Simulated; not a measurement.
The system is ZnS (Wurtzite-2H).

```xyz
4
Lattice="3.8110 0.0000 0.0000 -1.9055 3.3004 0.0000 0.0000 0.0000 6.2340" Properties=species:S:1:pos:R:3 pbc="T T T"
Zn    1.9055    1.1001    3.1170
Zn    0.0000    2.2003    0.0000
S     1.9055    1.1001    5.5171
S     0.0000    2.2003    2.4001
```

Base run:

- Program: an electronic-structure code
- Functional: PBEsol
- Potentials or basis: all-electron PAW datasets made for the crystal
- Cutoff: 300 eV
- Density cutoff: 1200 eV
- k mesh: 8 × 8 × 5
- Occupations: fermi-dirac, width 0.05 eV
- Spin: no spin polarisation

Its results: band gap on the k mesh 2.11 eV, direct; pressure -1.3 GPa; largest force 0.306 eV/Å.

After a change of settings the same cell gave: band gap on the k mesh 2.39 eV, direct; pressure 0.0 GPa; largest force 0.328 eV/Å. Which change was it?
A. potentials or basis from all-electron PAW datasets made for the crystal to all-electron LAPW, inner shells corrected to Dirac's equation; cutoff from 300 eV to 264 eV; density cutoff from 1200 eV to 1058 eV
B. functional from PBEsol to PBE; potentials or basis from all-electron PAW datasets made for the crystal to all-electron LAPW, scalar-relativistic; cutoff from 300 eV to 264 eV; density cutoff from 1200 eV to 1057 eV
C. potentials or basis from all-electron PAW datasets made for the crystal to all-electron LAPW, scalar-relativistic; cutoff from 300 eV to 264 eV; density cutoff from 1200 eV to 1058 eV
D. potentials or basis from all-electron PAW datasets made for the crystal to all-electron LAPW, non-relativistic; cutoff from 300 eV to 264 eV; density cutoff from 1200 eV to 1058 eV

D.

Not every run made on this cell is shown here.

Cost: 9 timed runs behind this (inputs of 4 atoms) took 20 to 51 s of wall time each (median 39 s), on 2 threads of various AMD EPYC and Arm Neoverse processors. Among them: PBEsol single point, 20 s; PBE single point, 26 s; PBE band structure, 32 s; PBEsol band structure (4 runs), 33 to 40 s each. This isn't a like-for-like benchmark. The hosts were shared, and the program was a development build.
